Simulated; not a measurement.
Runs of the program on VSe2. It takes space group P-3m1 (No. 164, trigonal). Conventional cell: a = 3.355 Å, b = 3.355 Å, c = 6.134 Å, α = 90.00°, β = 90.00°, γ = 120.00°. Se (site symmetry 3m) is surrounded by 3 V at 2.47 Å. V (site symmetry -3m) is surrounded by 6 Se at 2.47 Å.

| task | level | cutoff (eV) | points for each segment of the path | gap on the mesh (eV) | pressure (GPa) | moment (μB) | largest force (eV/Å) |
| --- | --- | --- | --- | --- | --- | --- | --- |
| single point | B3LYP | 420 | - | none | 8.7 | 1.16 | (c) |
| single point | HF | 420 | - | none | 23.4 | (a) | 1.65 |
| band structure | HSEsol | 420 | 4 | none | 1.1 | 1.16 | 0.08 |
| band structure | HSE03 | 420 | 4 | none | 4.4 | 1.16 | 0.26 |
| single point | PBE0 | 420 | - | none | (b) | 1.16 | 0.26 |
| single point | r2SCANh | 500 | - | none | 4.4 | 1.16 | 0.22 |
| single point | r2SCAN0 | 500 | - | none | 5.1 | 1.16 | 0.27 |
| single point | r2SCAN50 | 500 | - | none | 7.0 | 1.21 | 0.50 |

Alike in all rows: potentials or basis built-in PAW; spin collinear, ferromagnetic start; cell as given; k mesh 5 × 5 × 3; smearing fermi-dirac 0.05 eV; the mesh is coarse, so values aren't converged.

Estimate the missing entries.

(a) 1.00; (b) 4.2; (c) 0.38.

Caveats: all runs use coarse meshes; the magnetic or orbital state may not be the lowest; the PAW data sets come from PBE, with cores solved anew for the run's functional, which leaves a small shift of forces and pressure; the thresholds are loose for stress; this functional lacks dispersion, which binds the layers, so the pressure and a relaxed spacing across them are unreliable (some runs); so large a pressure means that the cell lies far from this level's equilibrium, or that cutoff or potentials fall short (some runs); forces of over 1 eV/Å show positions far from the minimum, so gaps and moduli don't describe the material at rest (some runs).

A k mesh can miss the band edges, and the runs leave out spin-orbit coupling on Se.

A gap of «none» marks a metal or a gap under the smearing width.

Cost: 8 timed runs behind this (inputs of 3 atoms) took 41 s to 3.8 min of wall time each (median 2.1 min), on 2 threads of AMD EPYC 7R13 (Zen 3) or Intel Xeon 6975P-C (Granite Rapids), plus one NVIDIA H100 GPU for 6 of the runs. Among them: B3LYP single point, 41 s on one NVIDIA H100 GPU, with 2 threads; r2SCANh single point, 64 s on one NVIDIA H100 GPU, with 2 threads; r2SCAN0 single point, 3 min on one NVIDIA H100 GPU, with 2 threads; HSEsol band structure, 3.8 min on 2 threads. Each time covers all that its run computed. The hosts were shared, so the times are rough. The program was a development build.
